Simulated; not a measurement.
HfNi:

```
Hf Ni
1.0
     1.60093   -4.91694    0.00000
     1.60093    4.91694    0.00000
     0.00000    0.00000    4.03489
Hf Ni
2 2
Cartesian
  1.6009 3.5502 1.0087
  1.6009 -3.5502 3.0262
  1.6009 0.8285 1.0087
  1.6009 -0.8285 3.0262
```

The cell comes from a database or a generator and needn't be the stable form of this composition.

| Item | Value |
| --- | --- |
| Program | unnamed code |
| Task | single point |
| Functional | PBE |
| Potentials or basis | built-in PAW |
| Cutoff | 420 eV (not typed: the program's choice for these potentials) |
| k mesh | 9 × 9 × 7 |
| Occupations | fermi-dirac, width 0.05 eV |
| Spin | collinear spin, ferromagnetic start |
| Starting moments | [0.0, 0.0, 1.0, 1.0] μB |

On this cell: pressure 5.0 GPa; largest force 0.208 eV/Å; net moment 0.00 μB per cell; band gap on the k mesh none (metal or under the smearing width).

The same run follows on a disturbed copy (atoms moved at random, drawn with an rms of 0.05 Å):

```
CELL_PARAMETERS angstrom
1.60093 -4.91694 0.00000
1.60093 4.91694 0.00000
0.00000 0.00000 4.03489
ATOMIC_POSITIONS crystal
Hf 0.13720 0.84467 0.24834
Hf 0.86800 0.15110 0.75160
Ni 0.42822 0.59885 0.25737
Ni 0.57200 0.40901 0.74345
```

What does the disturbed cell give?

The energy (extrapolated to zero smearing) moves by +8.7 meV/atom; pressure 4.7 GPa; largest force 0.582 eV/Å; net moment 0.00 μB per cell; band gap on the k mesh none (metal or under the smearing width).

Forces in eV/Å, atoms in the order of the input:
```
Hf   0.148  0.562 -0.022
Hf  -0.112 -0.172  0.055
Ni  -0.194 -0.197 -0.302
Ni   0.159 -0.192  0.268
```

Stress tensor (GPa, compression positive):
```
 5.27 -0.81 -0.04
-0.81  3.55 -0.12
-0.04 -0.12  5.20
```

Caveats: the starting moments weren't kept.

Time and hardware: of two timed runs behind this (PBE single point; inputs of 4 atoms), the shorter needed 35 s of wall time and the longer 3.9 min, on 2 threads of Arm Neoverse V1. Launch command: `dft run input.yaml --threads 2 --pin off --max-ram 5120MiB --backend cpu --events-out ev --progress --plain --runs-dir out`. The hosts were shared, so the times are rough. The program was a development build.
